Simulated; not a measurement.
# CdO (P6_3mc): a series of runs

One crystal, CdO, is run at these levels: LDA; tasks: single point, equation of state.

Program: an electronic-structure code. These are calculated values, not measurements. Logs are shortened: lines on timing, memory, paths and dates and some standing lists are left out, and cuts for length are marked.

**1. The structure**

Symmetry: P6_3mc, No. 186, hexagonal system. The conventional cell has a = 3.644 Å, b = 3.644 Å, c = 5.728 Å, α = 90.00°, β = 90.00°, γ = 120.00°. Around Cd (site symmetry 3m) lie 4 O at 2.20 to 2.22 Å. Around O (site symmetry 3m) lie 4 Cd at 2.20 to 2.22 Å.

Measurements of this composition are mostly on another form, of space group No. 225.

**2. Single point, LDA, 15.48 Å³/atom (volume scaled by 0.94)**

Input file input.yaml:

```yaml
crystal:
  lattice:
    - [3.5695085438, 0.0, 0.0]
    - [-1.784754272, 3.091285078, 0.0]
    - [0.0, 0.0, 5.611553254]
  atoms:
    - { symbol: Cd, position: [0.3333333333, 0.6666666667, 0.99866152] }
    - { symbol: Cd, position: [0.6666666667, 0.3333333333, 0.49866152] }
    - { symbol: O, position: [0.3333333333, 0.6666666667, 0.38623848] }
    - { symbol: O, position: [0.6666666667, 0.3333333333, 0.88623848] }
kpoints:
  mp_grid: { grid: [8, 8, 5] }
scf:
  occupations: { method: fermi_dirac, width: 0.05 }
hamiltonian:
  xc: lda
  pseudopotentials: { kind: all_electron, lapw: { basis_error: 0.002 } }
output:
  forces: true
  stress: true
  eigenvalues: true
```

Potentials or basis: all-electron LAPW, scalar-relativistic.

Launch:

```sh
dft run input.yaml --threads 2 --pin off --max-ram 6144MiB --backend cpu --events-out ev --progress --plain --runs-dir out
```

What it wrote:

```text
Warning: RAYON_NUM_THREADS=2 ignored (pool sized by the plan → 2); use --threads N
LAPW: plane waves up to 9.455 Å⁻¹, error target 2.0e-3 eV per atom; small_component_spin mean_spin; O in spheres of 0.953 Å, 8 of its electrons in bands, Dirac shells []; Cd in spheres of 1.203 Å, 30 of its electrons in bands, Dirac shells [] (how accurate: hamiltonian.pseudopotentials.lapw.basis_error, Limitations)
Engine: dft, aarch64-unknown-linux-gnu
Pseudopotentials: kind: all_electron
Pseudopotential: Cd, LAPW, valence charge 30, lapw/all_electron/scalar/gaussian/Cd, Koelling and Harmon's equation, gaussian nucleus
Pseudopotential: O, LAPW, valence charge 8, lapw/all_electron/scalar/gaussian/O, Koelling and Harmon's equation, gaussian nucleus
Functional definition: SPW92
  exchange = slater_x
  correlation = pw_c
Crystal: 4 atoms, lattice volume = 61.920 Å³
Basis set: ecut = 340.57282930781633 eV, 881 PW (Γ), exchange–correlation at level 2
Bands: 46, of which v1, the nominal top of the filled ones, is band 38 counted from 1 (37 counted from 0)
Symmetry: 12 space group operations
Space group: P63mc (ITA 186), of the structure as read, at distance tolerance 4.0e-5 Å
k-points: 30 of 320 (time reversal used)
Non-local potential: Cd, projectors of the file, none
Non-local potential: O, projectors of the file, none
Initial density: superposition of atomic densities (chi_scale 0.1, normalization cell, long waves kept (reshape's long-wave potential 0.00 eV rms))
Initial wavefunctions: plane waves of lowest kinetic energy (no species holds an atomic orbital)
Functional: x = slater, c = lda
iter 1 solved again at ethr=1.06e-2 eV; its pass at ethr=1.00e-1 eV (dr2=8.03e0 eV) is discarded
SCF iter   1: F=—  HF=-308273.117436 eV  |F-HF|=—  |Δ(HF+E_count)|=         —  Δρ=9.57e-2  dr2=8.03e0  ethr=1.06e-2  ⟨swp⟩=2.0  Hψ=8367  notcnv=0
preconditioner: auto → Resta (q_TF=auto, 2.823 Å⁻¹)  ε∞=4.6  [insulator: Δε(μ)=1.316 eV  Ē_g=14.989 eV  σ=0.050 eV  W_gap=1.00  n_scr=22 (ndim 8)  ℏωp=28.3 eV  f_vac=0.133  D(μ)=0.00/eV (n_scr^D=0)  ε∞_Penn≈4.6]
iter 2 solved again at ethr=1.19e-4 eV; its pass at ethr=1.06e-2 eV (dr2=9.05e-2 eV) is discarded
SCF iter   2: F=—  HF=-308270.093807 eV  |F-HF|=—  |Δ(HF+E_count)|=    3.02e0  Δρ=2.08e-2  dr2=9.03e-2  ethr=1.19e-4  ⟨swp⟩=2.0  Hψ=6951  notcnv=0
SCF iter   3: F=—  HF=-308269.606115 eV  |F-HF|=—  |Δ(HF+E_count)|=   4.88e-1  Δρ=2.33e-2  dr2=5.53e-1  ethr=1.19e-4  ⟨swp⟩=3.0  Hψ=4551  notcnv=0
SCF iter   4: F=—  HF=-308269.471040 eV  |F-HF|=—  |Δ(HF+E_count)|=         —  Δρ=6.19e-3  dr2=2.00e-2  ethr=1.19e-4  ⟨swp⟩=3.0  Hψ=4380  notcnv=0
the basis was enlarged: its passes take 78.5 KiB over the memory plan, 2 of 2 planned eigensolver slots
SCF iter   5: F=—  HF=-308269.449801 eV  |F-HF|=—  |Δ(HF+E_count)|=   2.12e-2  Δρ=3.93e-3  dr2=9.14e-3  ethr=2.63e-5  ⟨swp⟩=2.0  Hψ=3961  notcnv=0
SCF iter   6: F=—  HF=-308269.444069 eV  |F-HF|=—  |Δ(HF+E_count)|=   5.73e-3  Δρ=6.24e-4  dr2=3.90e-4  ethr=1.20e-5  ⟨swp⟩=2.9  Hψ=4037  notcnv=0
SCF iter   7: F=—  HF=-308269.444046 eV  |F-HF|=—  |Δ(HF+E_count)|=   2.31e-5  Δρ=1.52e-4  dr2=1.72e-5  ethr=5.13e-7  ⟨swp⟩=2.0  Hψ=3961  notcnv=0
SCF iter   8: F=—  HF=-308269.444058 eV  |F-HF|=—  |Δ(HF+E_count)|=   1.24e-5  Δρ=2.67e-5  dr2=6.53e-7  ethr=2.27e-8  ⟨swp⟩=3.0  Hψ=4033  notcnv=0
SCF iter   9: F=-308269.444058 eV  HF=-308269.444058 eV  |F-HF|=3.29e-8  |Δ(HF+E_count)|=   5.27e-8  Δρ=6.46e-6  dr2=3.51e-8  ethr=8.59e-10  ⟨swp⟩=2.4  Hψ=3973  notcnv=0
SCF 1 converged in 9 iterations: F = -308269.444058 eV  dr2 = 3.51e-8
SCF converged after 9 iterations
Free energy (F): -308269.444058 eV
Harris-Foulkes:  -308269.444058 eV  (|F-HF|=3.29e-8)
Internal energy: -308269.442922 eV  (E = F + TS)
E sigma→0 (E₀):  -308269.443490 eV
Entropy (-TS):   -0.001136 eV (-0.284 meV/atom)
Fermi energy:    10.212098 eV
--- Per-component energies (eV) ---
  E_band       = -10336.094960
  E_kinetic    = 322636.580612
  E_xc         = -8583.056166
  E_electrostatic = -622322.967368  (all electrons and nuclei)
  E_smearing   = -0.001136  (= −TS)
  E_closure    = 0.000000  (closes the sum)
  E_atoms      = -308250.926742  (free atoms, spherical and without spin; not in F)
  Σ components = -308269.444058   (vs F -308269.444058, Δ=0.00e0)
  Basis errors (estimates in eV, not in F): energy 8.7e-4 per atom: plane waves 8.0e-4 (4.8e-4 summed), levels above the bands 6.5e-113, relativity 8.1e-9, radial functions 7.2e-5, core shells 5.0e-7; eigenvalues (radial functions only) 1.1e-5; not estimated: angular momenta, meshes, grids; target (lapw.basis_error) 2.0e-3; muffin-tin radii O 0.953 Å, Cd 1.203 Å
--- Forces (eV/Å), atoms counted from 1 ---
  atom   1  Cd     0.00000000     0.00000000    -0.01101338
  atom   2  Cd     0.00000000    -0.00000000    -0.01101338
  atom   3  O      0.00000000    -0.00000000     0.01097903
  atom   4  O      0.00000000     0.00000000     0.01097903
  max |Σ_I F_I| component: 6.87e-5 eV/Å
--- Stress (GPa, compression-positive) ---
        0.256883      -0.000000       0.000000
       -0.000000       0.256883       0.000000
        0.000000       0.000000       0.084252
  P = ⅓ Tr σ = 0.1993 GPa (1.993 kbar)
--- Band table (eV; the first three rows and the last of 30) ---
  k-point 0: bands = ["-490.6638", "-490.6638", "-377.4966", "-377.4966", "-377.4964", "-377.4964", "-377.4964", "-377.4964", "-377.4830", "-377.4830", "-377.4830", "-377.4830", "-89.7420", "-89.7416", "-50.9406", "-50.9314", "-50.9221", "-50.9221", "-50.9204", "-50.9204", "-6.8392", "-6.4809", "2.9483", "2.9483", "3.0602", "3.1357", "3.1357", "3.8867", "3.8867", "4.1897", "4.1897", "4.3462", "5.7721", "9.4263", "9.4263", "9.7915", "10.0062", "10.1480", "10.1480", "14.1569", "16.7992", "21.9360", "21.9360", "22.7380", "22.7380", "23.2138"]
  k-point 1: bands = ["-490.6638", "-490.6638", "-377.4966", "-377.4966", "-377.4964", "-377.4964", "-377.4964", "-377.4964", "-377.4830", "-377.4830", "-377.4830", "-377.4830", "-89.7420", "-89.7416", "-50.9398", "-50.9323", "-50.9220", "-50.9220", "-50.9206", "-50.9206", "-6.8020", "-6.5116", "2.9548", "2.9548", "3.0624", "3.1062", "3.1062", "3.9196", "3.9271", "3.9271", "4.1727", "4.1727", "6.3827", "9.0967", "9.4959", "9.4959", "10.0803", "10.0803", "10.8225", "13.7695", "17.2288", "21.9102", "21.9102", "21.9295", "22.5235", "22.5235"]
  k-point 2: bands = ["-490.6638", "-490.6638", "-377.4966", "-377.4966", "-377.4964", "-377.4964", "-377.4964", "-377.4964", "-377.4830", "-377.4830", "-377.4830", "-377.4830", "-89.7419", "-89.7417", "-50.9375", "-50.9346", "-50.9215", "-50.9215", "-50.9210", "-50.9210", "-6.7070", "-6.5958", "2.9836", "2.9836", "3.0413", "3.0413", "3.1346", "3.4038", "4.0212", "4.0212", "4.1153", "4.1153", "7.3846", "8.3043", "9.6781", "9.6781", "9.9016", "9.9016", "11.8580", "12.9007", "18.3146", "19.9378", "21.9364", "21.9364", "22.1537", "22.1537"]
  k-point 29: bands = ["-490.6638", "-490.6638", "-377.4966", "-377.4966", "-377.4964", "-377.4964", "-377.4964", "-377.4964", "-377.4830", "-377.4830", "-377.4830", "-377.4830", "-89.7416", "-89.7416", "-50.9363", "-50.9359", "-50.9254", "-50.9250", "-50.9243", "-50.9237", "-6.4236", "-6.4097", "3.2059", "3.2813", "3.3274", "3.5609", "3.7996", "3.8113", "4.0106", "4.0192", "4.5866", "4.6122", "6.3988", "6.4905", "7.5418", "8.0659", "8.9237", "9.0978", "16.0399", "16.4202", "17.0682", "17.1727", "17.8976", "18.4322", "22.9194", "23.6303"]
```

It took 33 s on 2 threads of Arm Neoverse V1, shared host; peak memory 0.43 GiB.

What came out:

| Item | Value |
| --- | --- |
| Free energy | -308269.4441 eV |
| Pressure | 0.2 GPa |
| Largest force | 0.011 eV/Å |
| Band gap on the k mesh | none (metal or under the smearing width) |

**3. Single point, LDA, 15.81 Å³/atom (volume scaled by 0.96)**

input.yaml: that of step 2 with these lines changed.

```diff
@@ -2,5 +2,5 @@
   lattice:
-    - [3.5695085438, 0.0, 0.0]
-    - [-1.784754272, 3.091285078, 0.0]
-    - [0.0, 0.0, 5.611553254]
+    - [3.5946467562, 0.0, 0.0]
+    - [-1.7973233781, 3.1130554085, 0.0]
+    - [0.0, 0.0, 5.6510725367]
   atoms:
```

Potentials or basis: all-electron LAPW, scalar-relativistic.

Launch:

```sh
dft run input.yaml --threads 2 --pin off --max-ram 6144MiB --backend cpu --events-out ev --progress --plain --runs-dir out
```

Wall time 33 s (2 threads of Arm Neoverse V1, shared host); peak memory 0.42 GiB.

The run converged. Its results:

| Property | Result |
| --- | --- |
| Free energy | -308269.4356 eV |
| Pressure | -2.2 GPa |
| Band gap on the k mesh | none (metal or under the smearing width) |

**4. Single point, LDA, 16.14 Å³/atom (volume scaled by 0.98)**

input.yaml: that of step 3 with these lines changed.

```diff
@@ -2,5 +2,5 @@
   lattice:
-    - [3.5946467562, 0.0, 0.0]
-    - [-1.7973233781, 3.1130554085, 0.0]
-    - [0.0, 0.0, 5.6510725367]
+    - [3.6194382069, 0.0, 0.0]
+    - [-1.8097191035, 3.1345254346, 0.0]
+    - [0.0, 0.0, 5.6900466824]
   atoms:
```

Launch:

```sh
dft run input.yaml --threads 2 --pin off --max-ram 6144MiB --backend cpu --events-out ev --progress --plain --runs-dir out
```

Wall time 33 s (2 threads of Arm Neoverse V1, shared host); peak memory 0.42 GiB.

The run converged. Its results:

* Free energy: -308269.4087 eV
* Pressure: -4.3 GPa
* Largest force: 0.007 eV/Å
* Band gap on the k mesh: none (metal or under the smearing width)

**5. Single point, LDA, 16.47 Å³/atom**

input.yaml: that of step 4 with these lines changed.

```diff
@@ -2,5 +2,5 @@
   lattice:
-    - [3.6194382069, 0.0, 0.0]
-    - [-1.8097191035, 3.1345254346, 0.0]
-    - [0.0, 0.0, 5.6900466824]
+    - [3.6438946123, 0.0, 0.0]
+    - [-1.8219473062, 3.155705303, 0.0]
+    - [0.0, 0.0, 5.72849411]
   atoms:
```

Launch:

```sh
dft run input.yaml --threads 2 --pin off --max-ram 6144MiB --backend cpu --events-out ev --progress --plain --runs-dir out
```

Wall time 33 s (2 threads of Arm Neoverse V1, shared host); peak memory 0.42 GiB.

It converged, with:

| Property | Result |
| --- | --- |
| Free energy | -308269.3653 eV |
| Pressure | -6.2 GPa |
| Largest force | 0.015 eV/Å |
| Band gap on the k mesh | none (metal or under the smearing width) |

**6. Single point, LDA, 16.80 Å³/atom (volume scaled by 1.02)**

input.yaml: that of step 5 with these lines changed.

```diff
@@ -2,5 +2,5 @@
   lattice:
-    - [3.6438946123, 0.0, 0.0]
-    - [-1.8219473062, 3.155705303, 0.0]
-    - [0.0, 0.0, 5.72849411]
+    - [3.668027068, 0.0, 0.0]
+    - [-1.834013534, 3.1766046227, 0.0]
+    - [0.0, 0.0, 5.7664322627]
   atoms:
```

Potentials or basis: all-electron LAPW, scalar-relativistic.

Launch:

```sh
dft run input.yaml --threads 2 --pin off --max-ram 6144MiB --backend cpu --events-out ev --progress --plain --runs-dir out
```

Run time: 32 s. Hardware: 2 threads of Arm Neoverse V1, shared host; peak memory 0.42 GiB.

The run converged. Its results:

* Free energy: -308269.3073 eV
* Pressure: -7.9 GPa
* Largest force: 0.022 eV/Å
* Band gap on the k mesh: none (metal or under the smearing width)

**7. Single point, LDA, 17.13 Å³/atom (volume scaled by 1.04)**

input.yaml: that of step 6 with these lines changed.

```diff
@@ -2,5 +2,5 @@
   lattice:
-    - [3.668027068, 0.0, 0.0]
-    - [-1.834013534, 3.1766046227, 0.0]
-    - [0.0, 0.0, 5.7664322627]
+    - [3.691846093, 0.0, 0.0]
+    - [-1.8459230465, 3.1972325034, 0.0]
+    - [0.0, 0.0, 5.8038776773]
   atoms:
```

Launch:

```sh
dft run input.yaml --threads 2 --pin off --max-ram 6144MiB --backend cpu --events-out ev --progress --plain --runs-dir out
```

Run time: 32 s. Hardware: 2 threads of Arm Neoverse V1, shared host; peak memory 0.42 GiB.

Results (log left out):

| Item | Value |
| --- | --- |
| Free energy | -308269.2363 eV |
| Pressure | -9.3 GPa |
| Largest force | 0.029 eV/Å |
| Band gap on the k mesh | none (metal or under the smearing width) |

**8. Single point, LDA, 17.46 Å³/atom (volume scaled by 1.06)**

input.yaml: that of step 7 with these lines changed.

```diff
@@ -2,5 +2,5 @@
   lattice:
-    - [3.691846093, 0.0, 0.0]
-    - [-1.8459230465, 3.1972325034, 0.0]
-    - [0.0, 0.0, 5.8038776773]
+    - [3.7153616703, 0.0, 0.0]
+    - [-1.8576808352, 3.2175975907, 0.0]
+    - [0.0, 0.0, 5.8408460477]
   atoms:
```

Launch:

```sh
dft run input.yaml --threads 2 --pin off --max-ram 6144MiB --backend cpu --events-out ev --progress --plain --runs-dir out
```

It took 32 s on 2 threads of Arm Neoverse V1, shared host; peak memory 0.43 GiB.

Results (log left out):

| Quantity | Value |
| --- | --- |
| Free energy | -308269.1540 eV |
| Pressure | -10.6 GPa |
| Largest force | 0.035 eV/Å |
| Band gap on the k mesh | none (metal or under the smearing width) |

**9. Equation of state, LDA**

Potentials or basis: all-electron LAPW, scalar-relativistic.

No new run: the results of the series are fitted here.

What came out:

```yaml
Equilibrium_volume: "15.51 Å³/atom (rough: see the caveat)"
Bulk_modulus_at_fixed_shape_and_positions: 119 GPa (rough)
```

Energy against volume, from the lowest point:
```
volume (Å³/atom)  energy (meV/atom)
          15.480               0.00
          15.809               2.11
          16.139               8.85
          16.468              19.70
          16.797              34.20
          17.127              51.93
          17.456              72.51
```

Caveat: the minimum lies near or beyond the end of the volumes run; the cell was scaled at fixed shape and fractional positions, which overstates the stiffness of a crystal with free parameters, most of all of layers and chains.
